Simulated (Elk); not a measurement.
# Semilocal against TB-mBJ bands of SrO (Fm-3m)

```xyz
2
Lattice="0.0000 2.5663 2.5663 2.5663 0.0000 2.5663 2.5663 2.5663 0.0000" Properties=species:S:1:pos:R:3 pbc="T T T"
Sr    2.5663    2.5663    2.5663
O     0.0000    0.0000    0.0000
```

The conventional cell has a = 5.133 Å, b = 5.133 Å, c = 5.133 Å, α = 90.00°, β = 90.00°, γ = 90.00°. Around Sr (atom 1) lie 6 O at 2.57 Å. O (atom 2) is surrounded by 6 Sr at 2.57 Å.

Computed, not measured; unless marked otherwise by PBEsol, all-electron APW+lo in Elk 11.2.3 with local patches, scalar-relativistic. k mesh 8×8×8, Fermi-Dirac smearing of 0.027 eV, RKmax 7.5. Cell and positions are as listed in the database, not relaxed.

The PBEsol gap on a 16×16×16 mesh is 3.218 eV. What does the TB-mBJ potential give (16×16×16 mesh)?

4.802 eV with c = 1.388; the least direct gap is 4.849 eV.

How do the optical peaks compare (independent particles; heights depend on the line widths given, and the highest peak can be another feature in each run)?

PBEsol:

```
Window top                            : 25 eV
Line width                            : 0.1088 eV
Further gaussian width                : 0.3 eV
Highest loss peak energy x            : 12.26 eV
Highest loss peak height x            : 0.8108
Highest eps2 peak energy x            : 9.456 eV
Highest eps2 peak height x            : 4.529
Refractive index at 1 eV, x-polarised : 2.018
Refractive index at 2 eV, x-polarised : 2.072
```

TB-mBJ:

| Quantity | Value |
| --- | --- |
| Window top | 25 eV |
| Line width | 0.1905 eV |
| Further gaussian width | 0.3 eV |
| Highest loss peak energy x | 12.64 eV |
| Highest loss peak height x | 1.372 |
| Highest eps2 peak energy x | 9.621 eV |
| Highest eps2 peak height x | 4.934 |
| Refractive index at 1 eV, x-polarised | 1.783 |
| Refractive index at 2 eV, x-polarised | 1.803 |

How do the band masses compare? Directions are Cartesian, branches that no parabola fits are left out, and branches are counted from each run's own edge, so equal numbers needn't be the same band.

PBEsol:

| Quantity | Value |
| --- | --- |
| Band gap | 3.218 eV |

```
      side  k a (r.l.u.)  k b (r.l.u.)  k c (r.l.u.)  direction  number  level from edge (eV)  band mass (mₑ)
conduction           0.5           0.5             0        100       1                     0           0.391
conduction           0.5           0.5             0        001       1                     0            1.21
conduction           0.5           0.5             0        110       1                     0           0.391
conduction           0.5           0.5             0        111       1                     0           0.504
   valence             0             0             0        100       3                     0          -0.313
   valence             0             0             0        100       2                     0           -4.18
   valence             0             0             0        100       1                     0           -4.18
   valence             0             0             0        110       3                     0          -0.425
   valence             0             0             0        110       2                     0          -0.926
   valence             0             0             0        110       1                     0           -4.18
   valence             0             0             0        111       3                     0          -0.482
   valence             0             0             0        111       2                     0           -1.25
   valence             0             0             0        111       1                     0           -1.25
```

TB-mBJ:

```json
{
  "Band gap": "4.802 eV"
}
```

```
      side  k a (r.l.u.)  k b (r.l.u.)  k c (r.l.u.)  direction  number  level from edge (eV)  band mass (mₑ)
conduction           0.5           0.5             0        100       1                     0           0.466
conduction           0.5           0.5             0        001       1                     0            1.37
conduction           0.5           0.5             0        110       1                     0           0.466
conduction           0.5           0.5             0        111       1                     0           0.597
   valence             0             0             0        100       3                     0          -0.425
   valence             0             0             0        100       2                     0           -5.71
   valence             0             0             0        100       1                     0           -5.71
   valence             0             0             0        110       3                     0          -0.641
   valence             0             0             0        110       2                     0           -1.03
   valence             0             0             0        110       1                     0           -5.72
   valence             0             0             0        111       3                     0          -0.772
   valence             0             0             0        111       2                     0           -1.42
   valence             0             0             0        111       1                     0           -1.42
```

On TB-mBJ bands, with local fields and a 10×10×10 mesh, what does TDDFT give with the long-range kernel (α = 0.5)?

- Window top: 25 eV
- Line width: 0.1905 eV
- Further gaussian width: 0.3 eV
- Highest loss peak energy x: 12.81 eV
- Highest loss peak height x: 1.865
- Highest eps2 peak energy x: 9.52 eV
- Highest eps2 peak height x: 4.853
- Refractive index at 1 eV, x-polarised: 1.742
- Refractive index at 2 eV, x-polarised: 1.763

How do the TB-mBJ gap and conduction levels move with ln V (eV, read on the k mesh of the ground-state run, against the valence maximum; volume scaled by ±2 % with shape and fractional positions held)?

| Quantity | Value |
| --- | --- |
| Gap slope | -0.1345 eV |
| TB-mBJ c slope | -0.1051 |

```
 name  level slope (eV)
Gamma             -8.13
    L             -4.75
    K             -1.92
    X             -0.13
    W             -3.31
```

And with spin-orbit coupling (10×10×10 mesh, c = 1.388)?

The gap on the mesh becomes 4.785 eV (second variation, which gives heavy p splittings somewhat low).

Keep in mind: no spin-orbit coupling on heavy atoms; the listed cell is idealised, measured hot or off later refinements; TB-mBJ has no energy functional, levels alone carry meaning; semilocal gaps are low, and what follows the gap (onsets, screening, light masses) shifts with it; this read-out of Elk was held against a second program or published values on a few crystals only; spectra summed at the mesh points alone; TB-mBJ tends to narrow bands, so its masses often come out heavy; local fields cut at few waves; alpha typed freely, not fitted to the dielectric constant; the program warns of few empty states or of its linearisation energies.

Run times: 11 timed runs behind this (inputs of 2 atoms) took 6.8 s to 9.2 min of wall time each (median 20 s), on one thread of Arm Neoverse N1. Launch command: `OMP_NUM_THREADS=1 elk`. The hosts were shared with other jobs.
